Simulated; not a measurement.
**Bi2Pd (Urvantsevite) under changes of volume**

One of the cells (24.458 Å³/atom); the others are scaled copies at fixed shape and fractional positions:

```
Bi Pd
1.0
    -1.68100    1.68100    6.49150
     1.68100   -1.68100    6.49150
     1.68100    1.68100   -6.49150
Bi Pd
2 1
Direct
  0.63700 0.63700 0.00000
  0.36300 0.36300 0.00000
  0.00000 0.00000 0.00000
```

* Program: an electronic-structure code
* Functional: PBEsol
* Potentials or basis: all-electron LAPW, scalar-relativistic
* Cutoff: 228 eV (chosen from the basis error)
* Basis error allowed: 0.001 eV/atom
* k mesh: 11 × 11 × 11
* Occupations: fermi-dirac, width 0.05 eV
* Spin: no spin polarisation

| volume (Å³/atom) | energy over the lowest point (meV/atom) | pressure (GPa) | largest force (eV/Å) |
| --- | --- | --- | --- |
| 22.990 | 15.76 | 4.8 | 0.283 |
| 23.480 | 4.61 | 2.5 | 0.137 |
| 23.969 | 0.00 | 0.5 | 0.004 |
| 24.458 | 1.19 | -1.3 | 0.116 |
| 24.947 | 7.52 | -2.8 | 0.226 |
| 25.436 | ? | ? | ? |
| 25.925 | 33.39 | -5.5 | 0.415 |

Problem. What does the run at 25.436 Å³/atom give?

Solution. Energy over the lowest point 18.42 meV/atom; pressure -4.3 GPa; largest force 0.325 eV/Å.

Worked out: A Birch-Murnaghan fit of order 3 (a polynomial in V^(-2/3)) to the other rows has its minimum at 24.11 Å³/atom with B0 = V·E''(V) = 90 GPa and B' = 4.8 at fixed shape and positions, which overstates the stiffness. It gives 18.42 meV/atom at 25.436 Å³/atom, against the run's 18.42, and -dE/dV = -4.3 GPa, against -4.3.

Energies are extrapolated to zero smearing.

Run times: 7 timed runs behind this (PBEsol single point; inputs of 3 atoms) took 46 to 56 s of wall time each (median 50 s), on 2 threads of Arm Neoverse V2. Launch command: `dft run input.yaml --threads 2 --pin off --max-ram 8192MiB --backend cpu --events-out ev --progress --plain --runs-dir out`. The hosts were shared, so the times are rough. The program was a development build.
